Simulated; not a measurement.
The system is PIr2.

```xyz
3
Lattice="0.0000 2.7675 2.7675 2.7675 0.0000 2.7675 2.7675 2.7675 0.0000" Properties=species:S:1:pos:R:3 pbc="T T T"
Ir    4.1513    4.1513    4.1513
Ir    1.3838    1.3838    1.3838
P     0.0000    0.0000    0.0000
```

* Program: an electronic-structure code
* Task: relaxation of cell and atoms
* Functional: BLYP
* Potentials or basis: built-in PAW
* Cutoff: 420 eV (not typed: the program's choice for these potentials)
* k mesh: 8 × 8 × 8
* Occupations: fermi-dirac, width 0.05 eV
* Spin: no spin polarisation

At the start: volume 14.13 Å³/atom.

Question: How do energy, volume and symmetry change on relaxing?

Answer: It ends after 5 steps and the volume is 15.28 Å³/atom (+8.1 %); space group Fm-3m (No. 225, to 0.05 Å).

Step by step:
| step | energy change (eV) | largest force (eV/Å) | volume (Å³) |
| --- | --- | --- | --- |
| 1 | 0.0000 | 0.0000 | 42.39 |
| 2 | -0.2062 | 0.0000 | 46.72 |
| 3 | -0.2177 | 0.0000 | 45.98 |
| 4 | -0.2180 | 0.0000 | 45.84 |
| 5 | -0.2193 | 0.0000 | 45.84 |

Final structure:
```xyz
3
Lattice="0.0000 2.8406 2.8406 2.8406 0.0000 2.8406 2.8406 2.8406 0.0000" Properties=species:S:1:pos:R:3 pbc="T T T"
Ir    4.2610    4.2610    4.2610
Ir    1.4203    1.4203    1.4203
P     0.0000    0.0000    0.0000
```

Caveat: the plane-wave basis is chosen anew once the cell has moved, so the energies of steps on either side of that aren't comparable; the PAW data sets come from PBE, with cores solved anew for the run's functional, which leaves a small shift of forces and pressure.

The BLYP cell relaxation behind this (3 atoms in its input) took 2.6 s (wall time) on 2 threads of Intel Xeon 6975P-C (Granite Rapids), with a peak memory of 0.4 GiB. Command: `dft run input.yaml --threads 2 --pin off --max-ram 5632MiB --backend cpu --events-out ev --progress --plain --runs-dir out`. The host was shared, so the time is rough. The program was a development build.
